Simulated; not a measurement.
**EuTe: strain and displacement**

```xyz
2
Lattice="0.0000 3.2920 3.2920 3.2920 0.0000 3.2920 3.2920 3.2920 0.0000" Properties=species:S:1:pos:R:3 pbc="T T T"
Eu    0.0000    0.0000    0.0000
Te    3.2920    3.2920    3.2920
```

Atoms are numbered in the order listed.

The cell is COD entry 9008635, as deposited and not checked against the literature; nothing was relaxed.

Semilocal functionals without a Hubbard term describe localised f shells poorly; where the shell is localised, the real material differs.

The magnetic state is the one reached from the start moments; no search over orders was made, so it needn't be the ground state.

Spin–orbit coupling is left out, though it moves levels of the heavy atoms by tenths of an eV or more.

All numbers below come from DFT, PBE, all-electron LAPW, scalar-relativistic.

The runs use a Γ-centred 11×11×11 k mesh, Fermi–Dirac smearing of 0.05 eV, basis error target 0.5 meV/atom, spin-polarised from start moments Eu1 7 μB.

The unchanged cell is at -0.62 GPa, so energy changes include a term −P ΔV where the volume moves.

In a metal, stresses and small energies carry noise from the k mesh.

x, y and z are the Cartesian axes of the cell as listed; fractional coordinates follow a strain, and an engineering shear is twice the off-diagonal strain component.

Problem. With this change (x and y strained by -1.5 %, z held), what becomes of the energy and stress and moment?

Solution. Energy change under 1 meV/atom; stress change (xx, yy, zz, yz, xz, xy) 1.43, 1.43, 0.15, 0.00, 0.00, 0.00 GPa, compression positive; moment 7.00 → 6.99 μB.

With equal xy, yz and zx engineering shear strains of +4 %: energy change +8 meV/atom; stress change (xx, yy, zz, yz, xz, xy) 0.00, 0.00, 0.00, -0.66, -0.66, -0.66 GPa, compression positive; moment 7.00 → 7.00 μB.

With atom 1 (Eu) moved by (0.1414, 0.1414, 0.0000) Å: energy change +28 meV/atom; stress change (xx, yy, zz, yz, xz, xy) 0.78, 0.78, -0.09, 0.00, 0.00, -0.20 GPa, compression positive; change of the force on Eu1 (-0.400, -0.400, 0.000) eV/Å; moment 7.00 → 7.00 μB.

Problem. What force constant does this one finite step give for Eu1 along its displacement (all its periodic images move with it)?

Solution. k = −ΔF·u/|u|² = 2.83 eV/Å², so the force pulls the atom back.

Timing: 4 timed runs behind this (inputs of 2 atoms) needed 79 s to 8.5 min of wall time each, on one thread (processor not recorded). The program was a development build.
